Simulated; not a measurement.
# Na₂MgPb: what symmetry allows forces and stress to be

```
Na Mg Pb
1.0
     4.96477   -0.02882    0.00000
    -2.50735    4.34284    0.00000
     0.00000    0.00000   10.83049
Na Mg Pb
4 2 2
Direct
  0.33829 0.66915 0.58890
  0.65929 0.32965 0.08570
  0.33829 0.66915 0.91110
  0.65929 0.32965 0.41430
  0.99625 0.99812 0.25000
  0.98878 0.99439 0.75000
  0.34707 0.67353 0.25000
  0.67273 0.33637 0.75000
```

The calculation used an electronic-structure code, DFT PBE, scalar-relativistic, plane waves, PAW.

Plane waves to 420 eV, a k mesh through Γ of 8×8×4 on the computed 8-atom cell and Gaussian smearing (0.10 eV); no spin polarisation.

This distorted cell has space group Amm2, with 4 operations.

Without a calculation: in which directions can each atom feel a force?

A force must be left unchanged by every operation that keeps its atom in place, so it lies in the space that those operations leave fixed. Atoms that the group maps onto each other feel forces of one size.
```
atom site symmetry operations at the site equivalent to atom allowed force (Cartesian)
 Na1            .m.                       2                   1  in the plane normal to (-0.50, 0.87, 0.00)
 Na2            .m.                       2                   2  in the plane normal to (-0.50, 0.87, 0.00)
 Na3            .m.                       2                   1  in the plane normal to (-0.50, 0.87, 0.00)
 Na4            .m.                       2                   2  in the plane normal to (-0.50, 0.87, 0.00)
 Mg5            mm2                       4                   5                    along (0.87, 0.50, 0.00)
 Mg6            mm2                       4                   6                    along (0.87, 0.50, 0.00)
 Pb7            mm2                       4                   7                    along (0.87, 0.50, 0.00)
 Pb8            mm2                       4                   8                    along (0.87, 0.50, 0.00)
```

That leaves 8 independent force components of 24, tied by 1 condition that the forces sum to zero, so 7 remain. A relaxation in this cell that keeps the symmetry moves the atoms in these directions alone.

And the stress tensor?

It must be invariant under the point group, which leaves 3 independent components: yz, xz vanish. Further linear relations between components hold in this frame.

Do the computed values obey this?

Yes. Forces (eV/Å):
```
Na1 -0.039 -0.022 -0.122
Na2  0.058  0.034 -0.059
Na3 -0.039 -0.022  0.122
Na4  0.058  0.034  0.059
Mg5  0.287  0.166  0.000
Mg6  0.261  0.151  0.000
Pb7 -0.390 -0.225  0.000
Pb8 -0.197 -0.114  0.000
```

Stress (GPa, compression positive, xx yy zz yz xz xy): 2.55 2.15 -0.83 0.00 0.00 0.34. The program imposes the same operations on density, forces and stress, so this confirms the analysis and is no independent test of the calculation.

Spin–orbit coupling is left out, which can shift energies with elements as heavy as these.

Run time: the PBE single point behind this (8 atoms in its input) took 77 s of wall time on one thread (processor not recorded). The program was a development build.
